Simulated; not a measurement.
**InClO: where the heat goes in a short trajectory**

Level of theory: DFT PBEsol, scalar-relativistic, plane waves, PAW. The runs took a 420 eV cutoff, a shifted (0.5, 0.0, 0.0 steps) 2×1×1 mesh and Fermi–Dirac smearing (0.02 eV). The mesh is coarse. No spin polarisation.

18 atoms start on the lattice sites below (V = 366.8 Å³, 1.00 times the source cell's; static pressure -0.56 GPa, largest force component 0.08 eV/Å) with velocities drawn for 200 K; Nosé–Hoover thermostat aiming at the same temperature, fixed cell, 77 steps of 2 fs.

```
CELL_PARAMETERS angstrom
-3.54801 -4.10001 0.00000
7.09602 -4.10001 0.00000
0.00000 0.00000 8.40577
ATOMIC_POSITIONS crystal
In 0.66667 0.33333 0.11849
In 0.00000 0.00000 0.11849
In 0.33333 0.66667 0.11849
In 0.16667 0.33333 0.88151
In 0.50000 0.00000 0.88151
In 0.83333 0.66667 0.88151
Cl 0.33333 0.16667 0.66711
Cl 0.66667 0.83333 0.66711
Cl 0.00000 0.50000 0.66711
Cl 0.50000 0.50000 0.33289
Cl 0.83333 0.16667 0.33289
Cl 0.16667 0.83333 0.33289
O 0.50000 0.50000 0.95547
O 0.83333 0.16667 0.95547
O 0.16667 0.83333 0.95547
O 0.33333 0.16667 0.04453
O 0.66667 0.83333 0.04453
O 0.00000 0.50000 0.04453
```

| t (fs) | T (K) | kinetic energy (meV/atom) | potential energy over the first frame (meV/atom) | P with the kinetic part (GPa) |
| --- | --- | --- | --- | --- |
| 0.0 | 200 | 24.4 | 0.0 | -0.43 |
| 10.0 | 151 | 18.5 | 6.0 | -0.23 |
| 20.0 | 110 | 13.4 | 11.2 | 0.01 |
| 30.0 | 103 | 12.5 | 12.2 | 0.18 |
| 40.0 | 84 | 10.3 | 14.8 | 0.29 |
| 50.0 | 99 | 12.1 | 13.3 | 0.18 |
| 60.0 | 92 | 11.2 | 14.8 | -0.01 |
| 70.0 | 68 | 8.3 | 18.3 | -0.19 |
| 80.0 | 100 | 12.3 | 15.0 | -0.43 |
| 90.0 | 105 | 12.8 | 15.4 | -0.53 |
| 100.0 | 87 | 10.6 | 18.4 | -0.52 |
| 110.0 | 127 | 15.5 | 14.4 | -0.51 |
| 120.0 | 136 | 16.6 | 14.2 | -0.33 |
| 130.0 | 134 | 16.3 | 15.3 | -0.11 |
| 140.0 | 139 | 17.0 | 15.4 | 0.02 |
| 150.0 | 109 | 13.3 | 19.7 | 0.10 |

T counts 3N − 3 degrees of freedom. Means over every step of the second half, not only the rows shown: T = 118 K, kinetic energy 14.4 meV/atom, potential energy 16.0 meV/atom, P = -0.29 GPa.

Does the potential energy follow equipartition for harmonic vibrations?

In a harmonic crystal each vibration holds as much potential as kinetic energy on average, here 14.4 meV/atom. The run has 16.0, a ratio of 1.11. That is near one, as for a crystal vibrating about its sites. So short a run gives a rough mean. T is still well under the temperature that the thermostat aims for.

Split the rise of pressure into the kinetic part and the rest. Can a thermal Grüneisen parameter be estimated?

The program counts the kinetic part as N k_B T/V = 0.08 GPa. The pressure lies 0.28 GPa over the static one in all, so the forces add 0.20 GPa. For a harmonic mode with ω ∝ V^(−γ) and an amplitude that scales with the cell, the forces add (2γ − 2/3)U/V, which needs no equipartition; when U equals the kinetic energy K, this and the kinetic part 2K/(3V) sum to the Mie–Grüneisen γE_th/V. With U = N × 16.0 meV, γ = 1/3 + V ΔP_forces/(2U) = 1.11, for harmonic vibrations a mean over the modes weighted by their potential energy, for uniform scaling of the cell (in a layered or otherwise anisotropic crystal this differs from γ under hydrostatic pressure). Most solids fall between 1 and 3, and tetrahedral, framework and layered ones often lower; anharmonic motion and pressure swings in a cell of 18 atoms make this value uncertain by tenths or more. The mean pressure differs by 0.4 GPa between the two halves of this window, worth 1.7 in γ, so slow motion isn't averaged out and the value is a rough guess.

Wall-clock times with 18 atoms in the input: PBEsol single point, 1.7 s; PBEsol dynamics run, 85 s. They ran on 4 threads (processor not recorded). Launch command: `dft run input.yaml --threads 4 --pin off --max-ram 5120MiB --backend cpu --events-out ev --progress --plain --runs-dir out`. Each time covers all that its run computed. The program was a development build.
